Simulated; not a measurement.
PbClF (Matlockite):

```
Pb Cl F
1.0
     4.10600    0.00000    0.00000
     0.00000    4.10600    0.00000
     0.00000    0.00000    7.23000
Pb Cl F
2 2 2
Direct
  0.50000 0.00000 0.80000
  0.00000 0.50000 0.20000
  0.50000 0.00000 0.35000
  0.00000 0.50000 0.65000
  0.50000 0.50000 0.00000
  0.00000 0.00000 0.00000
```

| Quantity | Value |
| --- | --- |
| Program | unnamed code |
| Task | relaxation of cell and atoms |
| Functional | PBE |
| Potentials or basis | built-in PAW |
| Cutoff | 420 eV (not typed: the program's choice for these potentials) |
| k mesh | 7 × 7 × 4 |
| Occupations | fermi-dirac, width 0.05 eV |
| Spin | no spin polarisation |

At the start: volume 20.32 Å³/atom.

Problem. Where does the relaxation end?

Solution. It ends after 8 steps and the volume is 21.14 Å³/atom (+4.1 %); space group P4/nmm (No. 129, to 0.05 Å).

The path:
```
step  energy change (eV)  largest force (eV/Å)  volume (Å³)
   1              0.0000                0.5297       121.89
   2             -0.0155                0.4898       129.04
   3             -0.0539                0.0279       127.37
   4             -0.0564                0.0027       126.37
   5             -0.0564                0.0035       126.49
   6             -0.0638                0.0037       126.49
   7             -0.0636                0.0080       126.84
   8             -0.0640                0.0080       126.84
```

Final structure:
```
Pb Cl F
1.0
     4.14656    0.00000    0.00000
     0.00000    4.14656    0.00000
     0.00000    0.00000    7.37695
Pb Cl F
2 2 2
Direct
  0.50000 0.00000 0.79488
  0.00000 0.50000 0.20512
  0.50000 0.00000 0.35192
  0.00000 0.50000 0.64808
  0.50000 0.50000 0.00000
  0.00000 0.00000 0.00000
```

Caveat: the plane-wave basis is chosen anew once the cell has moved, so the energies of steps on either side of that aren't comparable.

Run time: the PBE cell relaxation behind this (6 atoms in its input) needed 1.7 min of wall time on 2 threads of Intel Xeon at 2.5 GHz (Skylake/Cascade Lake), with a peak memory of 0.48 GiB. The command was `dft run input.yaml --threads 2 --pin off --max-ram 5632MiB --backend cpu --events-out ev --progress --plain --runs-dir out`. The host was shared with other jobs. The program was a development build.
